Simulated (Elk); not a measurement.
GdPd3 (Pm-3m): Fourier components of the computed spin density

```
Gd Pd
1.0
     4.08000    0.00000    0.00000
     0.00000    4.08000    0.00000
     0.00000    0.00000    4.08000
Gd Pd
1 3
Direct
  0.00000 0.00000 0.00000
  0.00000 0.50000 0.50000
  0.50000 0.00000 0.50000
  0.50000 0.50000 0.00000
```

The geometry is a structure as deposited in COD, held fixed and not relaxed.

Functional, mesh and filling: PBE, 7×7×7 k mesh, Fermi–Dirac smearing of 0.05 eV. Elk is version 11.2.3 with local patches, all-electron APW+lo. Site moments are integrated in spheres about the atoms. Seed fields start moments on Gd1↑.

Site moments (μB): Gd1 6.95, Pd2 0.00, Pd3 0.00, Pd4 0.00. Cell moment 7.05 μB.

F_M is the Fourier component of the spin density over the cell (no orbital part, no thermal factor), F_c that of the electron density; indices refer to the reciprocal vectors of the cell shown.

| h k l | equivalent reflections | sin θ/λ (1/Å) | size of F_M (μB/cell) | size of F_c (e/cell) |
| --- | --- | --- | --- | --- |
| 0 0 0 | 1 | 0.000 | 7.048 | 202.00 |
| -1 0 0 | 6 | 0.123 | 6.311 | 16.31 |
| 1 -1 0 | 12 | 0.173 | 5.706 | 15.76 |
| -1 -1 -1 | 8 | 0.212 | 5.185 | 160.29 |
| 0 0 -2 | 6 | 0.245 | 4.741 | 152.40 |
| -1 -2 0 | 24 | 0.274 | 4.349 | 14.81 |
| 1 -2 1 | 24 | 0.300 | 3.994 | 14.55 |
| 0 2 -2 | 12 | 0.347 | 3.409 | 130.92 |
| 0 -3 0 | 6 | 0.368 | 3.143 | 13.59 |
| -1 2 -2 | 24 | 0.368 | 3.156 | 13.56 |
| 3 1 0 | 24 | 0.388 | ? | 13.26 |
| 1 -3 1 | 24 | 0.406 | 2.714 | 120.29 |
| -2 2 2 | 8 | 0.425 | 2.522 | 117.40 |
| -3 2 0 | 24 | 0.442 | 2.345 | 12.49 |
| -3 1 2 | 48 | 0.459 | 2.186 | 12.27 |
| 0 -4 0 | 6 | 0.490 | 1.903 | ? |
| 2 -2 -3 | 24 | 0.505 | 1.777 | 11.61 |
| 4 -1 0 | 24 | 0.505 | ? | 11.63 |

Question: Give the missing entry: row "0 -4 0", column "size of F_c (e/cell)".

Answer: 107.91.

Question: Fill in "size of F_M (μB/cell)" for the row "3 1 0".

Answer: 2.923.

Question: Fill in "size of F_M (μB/cell)" for the row "4 -1 0".

Answer: 1.775.

Question: One atom carries nearly all of the moment. What form factor |F_M|/|F_M(000)| does (1 -1 0) give?

Answer: 0.81 at sin θ/λ = 0.173 1/Å.

Elk makes no search for lower states. Without U a semilocal functional puts the f levels too near the Fermi level, which can change moments and the order of magnetic states; site and cell moments are spin moments. Spin–orbit coupling is left out although heavy atoms are present. With open f shells a run can end in a state that isn't the lowest. The magnetic state is the one that this cell and start allow. It needn't be the compound's measured order, which may need a larger cell or be absent.

Run time: the Elk run behind this (4 atoms in its input) took 91 s of wall time on 2 threads of Arm Neoverse V2. Command: `OMP_NUM_THREADS=2 elk`. The host was shared with other jobs.
